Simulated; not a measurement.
Input and command of a plane-wave DFT calculation:

```yaml
crystal:
  lattice:
    - [4.5648611744, 0.0, 0.0]
    - [0.0, 4.5648611744, 0.0]
    - [0.2054187528, 0.0, 4.5648611744]
  atoms:
    - { symbol: "Y", position: [0.0, 0.0, 0.0] }
    - { symbol: In, position: [0.0, 0.5, 0.5] }
    - { symbol: In, position: [0.5, 0.0, 0.5] }
    - { symbol: In, position: [0.5, 0.5, 0.0] }
basis:
  ecutwfc: 420
kpoints:
  mp_grid: { grid: [12, 12, 12] }
hamiltonian:
  xc: pbesol
scf:
  occupations: { method: gaussian, width: 0.1 }
output:
  forces: true
  stress: true
  eigenvalues: true
  write_density: true
  write_potential: true
  elf: true
  volumetric_format: npy
```

```bash
dft run input.yaml --threads 1 --pin off --max-ram 2560MiB --backend cpu --events-out ev --progress --plain --runs-dir out
```

Processor: Intel(R) Xeon(R) Platinum 8259CL CPU @ 2.50GHz (Skylake/Cascade Lake), 1 thread, on a host shared with other jobs.

Problem. Estimate time, memory and problem size.

Solution. About 82 s on 1 thread of Intel(R) Xeon(R) Platinum 8259CL CPU @ 2.50GHz (Skylake/Cascade Lake), on a shared host, peak memory 1.2 GiB. It solves 30 bands at 518 k points (the mesh reduced by symmetry) with about 1851 plane waves, in 6 SCF iterations.
